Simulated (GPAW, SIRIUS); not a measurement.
## HgF2: energy against volume and a worked fit

```yaml
crystal:
  lattice:
    - [0.00000, 2.77000, 2.77000]
    - [2.77000, 0.00000, 2.77000]
    - [2.77000, 2.77000, 0.00000]
  atoms:
    - { symbol: Hg, position: [0.00000, 0.00000, 0.00000] }
    - { symbol: F, position: [0.75000, 0.75000, 0.75000] }
    - { symbol: F, position: [0.25000, 0.25000, 0.25000] }
```

The cell was scaled at fixed shape and fractions and run with GPAW, PAW data sets generated for this functional, cutoff 800 eV; PBEsol, k mesh 8 × 8 × 8 on the cell of 3 atoms, fermi-dirac occupations of 0.05 eV, no spin polarisation, no spin-orbit coupling. Energies are those that the program minimises, any entropy of the smearing included.

```csv
V (Å³/atom),energy over the lowest row (meV/atom)
13.3191,21.705
13.6025,9.886
13.8859,2.881
14.1693,0.000
14.4527,?
14.7361,4.851
15.0194,11.816
```

Question: Fit the third-order Birch-Murnaghan form, give V0, B0 and B′, and predict the energy left open.

Answer: With y = (V0/V)^(2/3), E = E0 + (9 V0 B0/16) [(y - 1)³ B′ + (y - 1)² (6 - 4y)]. Least squares through the rows shown give V0 = 14.2440 Å³/atom, E0 = -0.136 meV, B0 = 101.3 GPa (1 eV/Å³ = 160.218 GPa) and B′ = 5.26, with a largest miss of 0.033 meV. At V = 14.4527 the form with these constants gives 0.802 meV; the run gave 0.809 meV an atom. Other set-ups at this level, from all their volumes (Å³/atom, GPa): SIRIUS, PseudoDojo 0.4.1 PBEsol standard (scalar relativistic): V0 14.114, B0 101.8.

Wall time of the runs with 3 atoms in the input: PBEsol equation of state in GPAW, 3.3 min. They ran on one thread of Arm Neoverse V2. The times give a sense of scale. The hosts were shared, so the times are rough.
